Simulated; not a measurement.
## SCF log, CuF₂

System: CuF₂, an experimental structure (space group P2_1/c); the cell holds 6 atoms. Source: COD entry 1533167; it may be a high-temperature, high-pressure or metastable form.

The calculation used DFT, PBE, PAW, plane waves, scalar-relativistic (development build ahead of 0.2.0).

Input file:

```yaml
crystal:
  lattice:
    - [3.309, 0.0, 0.0]
    - [0.0, 4.569, 0.0]
    - [-2.77045, 0.0, 4.59082]
  atoms:
    - { symbol: Cu, position: [0.0, 0.0, 0.0] }
    - { symbol: Cu, position: [0.0, 0.5, 0.5] }
    - { symbol: F, position: [0.2558, 0.2968, 0.2951] }
    - { symbol: F, position: [0.7442, 0.7968, 0.2049] }
    - { symbol: F, position: [0.7442, 0.7032, 0.7049] }
    - { symbol: F, position: [0.2558, 0.2032, 0.7951] }
hamiltonian:
  xc: pbe
  pseudopotentials: { kind: paw }
basis:
  ecutwfc: 420
kpoints:
  mp_grid: { grid: [7, 4, 4] }
scf:
  occupations: { method: gaussian, width: 0.1 }
  lower_state_search: "off"
output:
  forces: true
  stress: true
```

What the program printed (shortened):

```
Pseudopotentials: kind: paw
Pseudopotential: Cu, paw, valence charge 19, recommended cutoff 420 eV (normal), Cu.paw
Pseudopotential: F, paw, valence charge 7, recommended cutoff 420 eV (normal), F.paw
Functional definition: PBE
Crystal: 6 atoms, lattice volume = 69.408 Å³
Basis set: ecut = 420 eV, 1369 PW (Γ), exchange–correlation on 48×64×72 points (8 copies of the dense FFT grid, shifted against one another)
Bands: 39, of which v1, the nominal top of the filled ones, is band 33 counted from 1 (32 counted from 0)
Symmetry: 4 space group operations
Space group: P21/c (ITA 14), of the structure as read, at distance tolerance 4.1e-5 Å
k-points: 45 of 112
Non-local potential: Cu, projectors of the file, l = 0: 3, l = 1: 2, l = 2: 3, l = 3: 1
Non-local potential: F, projectors of the file, l = 0: 2, l = 1: 2, l = 2: 1
Initial density: superposition of atomic densities (neutral atoms: chi_scale 0, normalization atom), corrected by the library's trained network
Initial wavefunctions: pseudopotential atomic-orbital guess
Functional: x = pbe(κ = 0.804, μ = 0.2195149727645171), c = pbe(β = 0.06672455060314922)
SCF iter   1: F=—  HF=-16481.474330 eV  |F-HF|=—  |Δ(HF+E_count)|=         —  Δρ=3.44e-3  dr2=1.75e-3  ethr=1.77e-3  ⟨swp⟩=5.3  Hψ=6693  notcnv=0  defer=12
preconditioner: auto → LDOS  [metal: Δε(μ)=0.023 eV  Ē_g=14.105 eV  σ=0.100 eV  W_gap=0.13  n_scr=22 (ndim 8)  ℏωp=31.5 eV  f_vac=0.177  D(μ)=5.67/eV (n_scr^D=64)  β→1.0]
SCF iter   2: F=—  HF=-16481.476117 eV  |F-HF|=—  |Δ(HF+E_count)|=   1.79e-3  Δρ=2.54e-3  dr2=1.42e-3  ethr=2.65e-6  ⟨swp⟩=2.0  Hψ=3615  notcnv=0  defer=40
SCF iter   3: F=—  HF=-16481.475290 eV  |F-HF|=—  |Δ(HF+E_count)|=   8.27e-4  Δρ=1.12e-3  dr2=4.65e-4  ethr=2.15e-6  ⟨swp⟩=2.0  Hψ=3036  notcnv=0  defer=40
SCF iter   4: F=—  HF=-16481.475194 eV  |F-HF|=—  |Δ(HF+E_count)|=   9.56e-5  Δρ=6.40e-4  dr2=2.12e-4  ethr=7.04e-7  ⟨swp⟩=2.0  Hψ=1838  notcnv=0  defer=40
SCF iter   5: F=—  HF=-16481.475186 eV  |F-HF|=—  |Δ(HF+E_count)|=   7.86e-6  Δρ=5.35e-4  dr2=1.27e-4  ethr=3.21e-7  ⟨swp⟩=1.0  Hψ=1710  notcnv=0  defer=40
SCF iter   6: F=—  HF=-16481.475160 eV  |F-HF|=—  |Δ(HF+E_count)|=   2.63e-5  Δρ=8.37e-5  dr2=2.82e-6  ethr=1.92e-7  ⟨swp⟩=2.0  Hψ=2124  notcnv=0  defer=40
SCF iter   7: F=—  HF=-16481.475167 eV  |F-HF|=—  |Δ(HF+E_count)|=   6.79e-6  Δρ=4.04e-5  dr2=5.21e-7  ethr=4.27e-9  ⟨swp⟩=3.0  Hψ=3633  notcnv=0  defer=40
SCF iter   8: F=-16481.475167 eV  HF=-16481.475167 eV  |F-HF|=2.00e-8  |Δ(HF+E_count)|=   1.53e-7  Δρ=4.81e-6  dr2=6.58e-9  ethr=1.52e-10  ⟨swp⟩=3.0  Hψ=6819  notcnv=0
SCF 1 converged in 8 iterations: F = -16481.475167 eV  dr2 = 6.58e-9
  greatest PAW one-centre occupation: 1.000 electrons in one spin orbital (limit 2), on the Cu atom at site 1 (counted from 0), in its partial waves of l = 0
SCF converged after 8 iterations
Free energy (F): -16481.475167 eV
Harris-Foulkes:  -16481.475167 eV  (|F-HF|=2.00e-8)
Internal energy: -16481.445855 eV  (E = F + TS)
E sigma→0 (E₀):  -16481.460511 eV
Entropy (-TS):   -0.029311 eV (-4.885 meV/atom)
Fermi energy:    6.160740 eV
--- Per-component energies (eV) ---
  E_band       = -1187.459409
  E_kinetic    = 1414.084359
  E_local      = -12680.522867  (includes V_loc(G=0)·N_el)
  E_nonlocal   = 1082.629799
  E_hartree    = 5398.940043
  E_xc         = -492.189918
  E_vxc        = -632.034269  (∫ρ·V_xc dr)
  E_paw        = -4129.369583  (= ΣΔE_a)
  E_vpaw       = -1169.507033  (= ΣTr[D̂ρ^β])
  E_aug_tail   = 0.008852  (compensation charges beyond the density's cutoff)
  E_ewald      = -7075.026540
  E_smearing   = -0.029311  (= −TS)
  E_closure    = 0.000000  (closes the sum)
  Σ components = -16481.475167   (vs F -16481.475167, Δ=0.00e0)
--- Forces (eV/Å), atoms counted from 1 ---
  atom   1  Cu    -0.00000000     0.00000000     0.00000000
  atom   2  Cu     0.00000000     0.00000000     0.00000000
  atom   3  F     -0.01917762    -0.02972866    -0.02720215
  atom   4  F      0.01917762    -0.02972866     0.02720215
  atom   5  F      0.01917762     0.02972866     0.02720215
  atom   6  F     -0.01917762     0.02972866    -0.02720215
  max |Σ_I F_I| component: 6.94e-18 eV/Å
--- Stress (GPa, compression-positive) ---
        3.078719      -0.000000      -0.415349
       -0.000000       4.019180       0.000000
       -0.415354       0.000000       4.063657
  P = ⅓ Tr σ = 3.7205 GPa (37.205 kbar)
```

Among 13 converged runs of this cell from various starts and settings, this end is 40.9 meV/atom above the lowest found (antiferromagnetic, site moments Cu1 0.62, Cu2 -0.62 μB, total 0.00 μB per cell, a gap of 0.30 eV on the k-mesh).

A semilocal functional without U tends to delocalise d and f electrons, and can give a metal where the real compound is an insulator. Gaps of semilocal functionals run low against measured ones. The mesh is too coarse to rank close states of a metal with certainty: differences of some tens of meV/atom may change, at times in sign.

The run took 2.9 s on 2 threads of Arm Neoverse V2, on a shared host, peak memory 0.38 GiB.
